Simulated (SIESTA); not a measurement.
Ta2C:

```
CELL_PARAMETERS angstrom
3.10590 0.00000 0.00000
-1.55295 2.68979 0.00000
0.00000 0.00000 4.94640
ATOMIC_POSITIONS crystal
Ta 0.66667 0.33333 0.74799
Ta 0.33333 0.66667 0.25201
C 0.00000 0.00000 0.00000
```

```yaml
Program: SIESTA 5.4.2
Task: single point
Functional: PBE
Potentials_or_basis: PseudoDojo 0.4 standard (PBE files)
Basis: DZP (energy shift 0.003 Ry; two zetas on semicore shells)
Grid_cutoff: 800 Ry
Energy_shift: 0.003 Ry
k_mesh: 10 × 10 × 6
Occupations: fermi-dirac, width 0.05 eV
Spin: no spin polarisation
```

On this cell: pressure 5.5 GPa; largest force 0.590 eV/Å; band gap on the k mesh none (metal or under the smearing width).

The same run follows on a disturbed copy (atoms moved at random, drawn with an rms of 0.05 Å):

```xyz
3
Lattice="3.1059 0.0000 0.0000 -1.5530 2.6898 0.0000 0.0000 0.0000 4.9464" Properties=species:S:1:pos:R:3 pbc="T T T"
Ta    1.5776    0.9184    3.7186
Ta   -0.0101    1.7920    1.2819
C     0.0349   -0.0012    0.0297
```

Q: What changes?

A: The energy (extrapolated to zero smearing) moves by +1.9 meV/atom; pressure 5.1 GPa; largest force 0.571 eV/Å; band gap on the k mesh none (metal or under the smearing width).

Forces in eV/Å, atoms in the order of the input:
```
Ta   0.066 -0.234 -0.295
Ta   0.451  0.003  0.350
C   -0.518  0.230 -0.055
```

Stress tensor (GPa, compression positive):
```
5.89 0.02 1.01
0.02 5.80 0.60
1.01 0.60 3.66
```

Caveats: short orbitals over semicore shells can move pressures by several GPa; the basis of atomic orbitals isn't converged, which shifts pressures, moduli and gaps.

Two timed runs behind this (PBE single point; inputs of 3 atoms) took 3.5 min of wall time each, on one thread of Intel Xeon at 2.7 GHz. Launch command: `siesta < Ta2C.fdf > Ta2C.out 2>&1`. The hosts were shared with other jobs, which can slow a run.
